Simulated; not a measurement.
# One structure, 3 elements: TiH2, ZrH2, HfH2

Plane-wave DFT with scalar-relativistic PAW potentials, cutoff 420 eV, Γ-centred meshes chosen by cell and gap, Gaussian smearing with energies taken to zero width. Every cell was relaxed (cell and atoms) in a run of its own, within the symmetry of its start. Functional: PBEsol.

All members share space group I4/mmm and the same sites; only the element on one set of sites changes (Ti, Zr, Hf). Members needn't be the stable form of their composition. Energies over the elements, where given, are against the elements' standard states in the same functional (H₂, N₂, O₂ and halogens uncorrected, Hg as a solid). The first member:

Space group I4/mmm (No. 139). a = 3.176 Å, b = 3.176 Å, c = 4.140 Å, α = 90.00°, β = 90.00°, γ = 90.00°
```json
{"atom": "Ti", "site": "2a", "symmetry": "4/mmm", "x": "0.0000", "y": "0.0000", "z": "0.0000"}
{"atom": "H", "site": "4d", "symmetry": "-4m2", "x": "0.5000", "y": "0.0000", "z": "0.2500"}
```

Question: How do size, gap and binding change down the group?

Answer:
| compound | V (Å³/atom) | a (Å) | c (Å) | energy over elements (eV/atom) |
| --- | --- | --- | --- | --- |
| TiH2 | 6.96 | 3.176 | 4.140 | -0.600 |
| ZrH2 | 8.93 | 3.512 | 4.342 | -0.674 |
| HfH2 | 8.48 | 3.464 | 4.238 | -0.582 |

Over the series the volume has no steady trend down the group (least for Ti); all are metallic on the mesh; binding against the elements is strongest for Zr. Hf is no larger than Zr here (8.48 against 8.93 Å³/atom), as one expects from the lanthanide contraction and relativistic shrinking of 6s.

Spin-orbit coupling is left out, which matters for the bands of heavy elements.

Timing: 7 timed runs behind this (inputs of 2 to 3 atoms) needed 1.2 to 67 s of wall time each (median 17 s), on 1 to 4 threads of Arm Neoverse V1 (where recorded). Launch command of the longest: `dft run input.yaml --threads 1 --pin off --max-ram 2560MiB --backend cpu --events-out ev --progress --plain --runs-dir out`. Some hosts were shared, so the times are rough. The program was a development build.
